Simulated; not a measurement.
A plane-wave DFT run (scalar-relativistic PAW potentials unless the input names others): input and command.

```yaml
crystal:
  lattice:
    - [0.0, 2.5672164926, -10.7228910724]
    - [-4.4465493992, 0.0, 0.0]
    - [-3.1125845794, 11.5524742167, 0.0]
  atoms:
    - { symbol: Bi, position: [0.8083770977, 0.8600464374, 0.0377550894] }
    - { symbol: Bi, position: [0.8083770977, 0.1267131041, 0.3710884227] }
    - { symbol: Bi, position: [0.8083770977, 0.3933797708, 0.7044217561] }
    - { symbol: Bi, position: [0.1916229023, 0.7641068959, 0.1748115773] }
    - { symbol: Bi, position: [0.1916229023, 0.0307735626, 0.5081449106] }
    - { symbol: Bi, position: [0.1916229023, 0.2974402292, 0.8414782439] }
    - { symbol: Te, position: [0.0, -0.15459, 0.77295] }
    - { symbol: Te, position: [0.0, 0.3120766667, 0.1062833333] }
    - { symbol: Te, position: [0.0, 0.5787433333, 0.4396166667] }
    - { symbol: Te, position: [0.3519000385, 0.7445944504, 0.9169722137] }
    - { symbol: Te, position: [0.3519000385, 0.2112611171, 0.250305547] }
    - { symbol: Te, position: [0.3519000385, 0.4779277838, 0.5836388803] }
    - { symbol: Te, position: [0.6480999615, 0.6795588829, 0.295594453] }
    - { symbol: Te, position: [0.6480999615, -0.0537744504, 0.6289277863] }
    - { symbol: Te, position: [0.6480999615, 0.2128922162, 0.9622611197] }
basis:
  ecutwfc: 420
kpoints:
  mp_grid: { grid: [3, 8, 3] }
hamiltonian:
  xc: pbe
  hubbard: { sites: [{ species: Bi, l: f, u_eff: 4.0 }] }
scf:
  occupations: { method: gaussian, width: 0.05 }
  max_iter: 100
output:
  forces: true
  eigenvalues: true
  stress: true
```

```bash
dft run input.yaml --threads 2 --pin off --max-ram 5120MiB --backend cpu --events-out ev --progress --plain --runs-dir out
```

Problem. What is wrong with this input?

Solution. The program refuses it, because of a U on a shell that isn't there (hamiltonian.hubbard: not typed → {"sites": [{"species": "Bi", "l": "f", "u_eff": 4.0}]}). Without that key it is accepted.

Abridged log:
```
Error: inconsistent input (hamiltonian.hubbard.sites[].l, hamiltonian.hubbard.sites[].shell): hamiltonian.hubbard: the Bi pseudopotential carries no l=3 pseudo-atomic shell — pick an l its table provides
```